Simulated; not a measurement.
Relax this structure to zero stress and force, keeping its symmetry:

```cif
data_structure
_symmetry_space_group_name_H-M 'P 1'
_symmetry_Int_Tables_number 1
_cell_length_a 2.9863
_cell_length_b 2.9863
_cell_length_c 2.9863
_cell_angle_alpha 60.000
_cell_angle_beta 60.000
_cell_angle_gamma 60.000
_cell_volume 18.83
loop_
_atom_site_label
_atom_site_type_symbol
_atom_site_fract_x
_atom_site_fract_y
_atom_site_fract_z
_atom_site_occupancy
Fe1 Fe 0.00000 0.00000 0.00000 1
N1 N 0.75000 0.75000 0.75000 1
```

Theory: DFT LDA, scalar-relativistic, plane waves, PAW.

Cutoff 420 eV; k points 18×18×18 on the computed 2-atom cell (Γ-centred); Gaussian smearing, width 0.10 eV; no spin polarisation.

Task: What does it relax to?

Result: The volume decreases by 0.54 Å³/atom to 8.87 Å³/atom, and the energy falls by 29.8 meV/atom. Final structure:
```cif
data_structure
_symmetry_space_group_name_H-M 'F-43m'
_symmetry_Int_Tables_number 216
_cell_length_a 4.1405
_cell_length_b 4.1405
_cell_length_c 4.1405
_cell_angle_alpha 90.000
_cell_angle_beta 90.000
_cell_angle_gamma 90.000
_cell_volume 70.98
loop_
_atom_site_label
_atom_site_type_symbol
_atom_site_symmetry_multiplicity
_atom_site_Wyckoff_symbol
_atom_site_fract_x
_atom_site_fract_y
_atom_site_fract_z
_atom_site_occupancy
Fe1 Fe 4 a 0.00000 0.00000 0.00000 1
N1 N 4 c 0.25000 0.25000 0.25000 1
```

Spin polarisation was left out, and a magnetic state may lie lower.

Cost: 1 run of about 0.77 core-minutes, on Arm Neoverse V1 (shared hosts).